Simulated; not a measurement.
NbB2: the effect of target pressure

NbB2:

```
Nb B
1.0
     3.08600    0.00000    0.00000
    -1.54300    2.67255    0.00000
     0.00000    0.00000    3.30600
Nb B
1 2
Cartesian
  0.0000 0.0000 0.0000
  1.5430 0.8909 1.6530
  0.0000 1.7817 1.6530
```

Alike in all runs:

```yaml
Program: an electronic-structure code
Task: relaxation of cell and atoms
Functional: r2SCAN
Potentials_or_basis: built-in PAW
Cutoff: "500 eV (not typed: the program's choice for these potentials)"
k_mesh: 10 × 10 × 8
Occupations: fermi-dirac, width 0.05 eV
Spin: no spin polarisation
```

Each run relaxes the cell or the atoms first.

Q: One run gave: relaxed volume 8.47 Å³/atom. Which target pressure did it use?
A. 30 GPa
B. 0 GPa
C. 20 GPa
D. 5 GPa
E. 10 GPa

A: A.

```tsv
target pressure	relaxed volume (Å³/atom)
0 GPa	9.23
2 GPa	9.17
5 GPa	9.08
10 GPa	8.94
20 GPa	8.69
30 GPa	8.47
```

Caveats: the plane-wave basis is chosen anew once the cell has moved, so the energies of steps on either side of that aren't comparable; the PAW data sets come from PBE, with cores solved anew for the run's functional, which leaves a small shift of forces and pressure.

Cost: 6 timed runs behind this (r2SCAN cell relaxation; inputs of 3 atoms) took 7.3 to 11 s of wall time each (median 8.9 s), on 2 threads of Arm Neoverse V2. Launch command: `dft run input.yaml --threads 2 --pin off --max-ram 5632MiB --backend cpu --events-out ev --progress --plain --runs-dir out`. The hosts were shared with other jobs. The program was a development build.
